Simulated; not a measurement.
# InTe: a hydrostatic pressure series

An exercise on one series of results from a longer session: the logs are not shown, and one member is left open.

Program: an electronic-structure code. Level of theory: DFT r2SCAN, scalar-relativistic, plane waves, PAW. These are calculated values, not measurements.

## Starting point

Symmetry: Fm-3m, No. 225, cubic system. The conventional cell has a = 6.229 Å, b = 6.229 Å, c = 6.229 Å, α = 90.00°, β = 90.00°, γ = 90.00°. In (site symmetry m-3m) has 6 Te at 3.11 Å as nearest neighbours. Te (site symmetry m-3m) is surrounded by 6 In at 3.11 Å.

As a file:

```cif
data_structure
_symmetry_space_group_name_H-M 'Fm-3m'
_symmetry_Int_Tables_number 225
_cell_length_a 6.2289
_cell_length_b 6.2289
_cell_length_c 6.2289
_cell_angle_alpha 90.000
_cell_angle_beta 90.000
_cell_angle_gamma 90.000
_cell_volume 241.68
loop_
_atom_site_label
_atom_site_type_symbol
_atom_site_symmetry_multiplicity
_atom_site_Wyckoff_symbol
_atom_site_fract_x
_atom_site_fract_y
_atom_site_fract_z
_atom_site_occupancy
In1 In 4 a 0.00000 0.00000 0.00000 1
Te1 Te 4 b 0.50000 0.00000 0.00000 1
```

This cell was relaxed beforehand with the same method: volume 30.21 Å³/atom, gap on the mesh none (metal).

The first run:

The input, input.yaml:

```yaml
crystal:
  lattice:
    - [0.0, 3.1439719422, 3.1439719422]
    - [3.1439719422, 0.0, 3.1439719422]
    - [3.1439719422, 3.1439719422, 0.0]
  atoms:
    - { symbol: In, position: [0.0, 0.0, 0.0] }
    - { symbol: Te, position: [0.5, 0.5, 0.5] }
basis:
  ecutwfc: 500
kpoints:
  mp_grid: { grid: [12, 12, 12] }
hamiltonian:
  xc: r2scan
scf:
  occupations: { method: gaussian, width: 0.1 }
output:
  forces: true
  stress: true
  eigenvalues: true
relax:
  adjacent_minimum: "off"
  f_tol: 0.008
  max_steps: 50
  cell: { stress_tol: 0.08, p_target: -3.0 }
```

Among the steps run: -3 GPa; Relaxing at 3 GPa; 8 GPa; 15 GPa; Target pressure 30 GPa; Target pressure 60 GPa.

One of the session's tables, all rows but one given; the rest of the session is left out.

Lengths are those of the vectors of the cell that was run:

| P (GPa) | V (Å³/atom) | a (Å) | b (Å) | c (Å) | ΔH (eV/atom) |
| --- | --- | --- | --- | --- | --- |
| -3 | 32.73 | 4.524 | 4.524 | 4.524 | -0.587 |
| 0 | 30.21 | 4.405 | 4.405 | 4.405 | 0.000 |
| 3 | 28.56 | 4.323 | 4.323 | 4.323 | 0.549 |
| 8 | 26.59 | 4.221 | 4.221 | 4.221 | 1.407 |
| 15 | ? | ? | ? | ? | ? |
| 30 | 22.20 | 3.975 | 3.975 | 3.975 | 4.713 |
| 60 | 19.42 | 3.801 | 3.801 | 3.801 | 8.586 |

Q: Estimate the row for P (GPa) = 15 from the others.

Worked estimate for «V (Å³/atom)». A straight line through the neighbours (8, 26.59) and (30, 22.20) gives 26.59 + (22.20 − 26.59) × (15 − 8) / (30 − 8) = 25.19; a parabola fitted to 4 rows on both sides gives 25.11.

The run gave: V (Å³/atom): 24.75; a (Å): 4.121; b (Å): 4.121; c (Å): 4.121; ΔH (eV/atom): 2.526. In «V (Å³/atom)» the line misses by +0.44 and the parabola by +0.36.

ΔH is E + PV over the energy at zero pressure; a, b and c are the vectors of the computed cell. 

To keep in mind: Other structures may take over in this range; these runs cannot find them.

Run times: 7 timed runs behind this (inputs of 2 atoms) took 44 to 67 s of wall time each (median 48 s), on one thread (processor not recorded). Of these: r2SCAN cell relaxation, 48 s. The program was a development build.
